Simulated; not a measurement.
Which way does SiO2 + SnS2 ⇌ SiS2 + SnO2 run?

Plane-wave DFT with scalar-relativistic PAW potentials, cutoff 420 eV, Γ-centred meshes chosen by cell and gap, Gaussian smearing with energies taken to zero width. Every cell was relaxed (cell and atoms) in a run of its own, within the symmetry of its start. Functional: PBE.

Total energies hold large constants for each element; a whole number of eV per atom of each element is taken off below, which cancels in a balanced reaction.

```tsv
compound	lowest structure computed	structures tried	V (Å³/atom)	gap on mesh (eV)	E (eV per formula unit, common shift removed)
SiO2	I-42d	14	15.52	5.74	-8.1047
SnS2	P6_3mc	9	27.64	1.51	-1.4851
SiS2	Ibam	5	32.91	3.09	-1.9766
SnO2	P4_2/mnm	10	12.58	0.68	-4.9846
```

**Question.** Work out the reaction energy at 0 K.

**Answer.** ΔE = E(SiS2) + E(SnO2) − E(SiO2) − E(SnS2) = 2.629 eV, or 254 kJ per mole of reaction (438 meV/atom). The left side is lower: Si takes O and Sn takes S. All four are computed as solids; where they are solids at ordinary conditions entropy changes little. A lower structure that wasn't tried would shift the value, and mixed crystals may lie lower than either side. This functional puts SiO2 lowest in I-42d, which isn't its usual phase at room temperature. This functional puts SnS2 lowest in P6_3mc, which isn't its usual phase at room temperature.

Each cell of SiS2, SnS2 holds layers, chains or molecules, and where no dispersion correction was added their binding is poorly described.

Timing: 4 timed runs behind this (PBE cell relaxation; inputs of 6 atoms) took 7.8 to 37 s of wall time each, on 1 to 4 threads of AMD EPYC 7R43 (Zen 3) or Arm Neoverse V1. Launch command of the longest: `dft run input.yaml --threads 1 --pin off --max-ram 2560MiB --backend cpu --events-out ev --progress --plain --runs-dir out`. The hosts were shared with other jobs. The program was a development build.
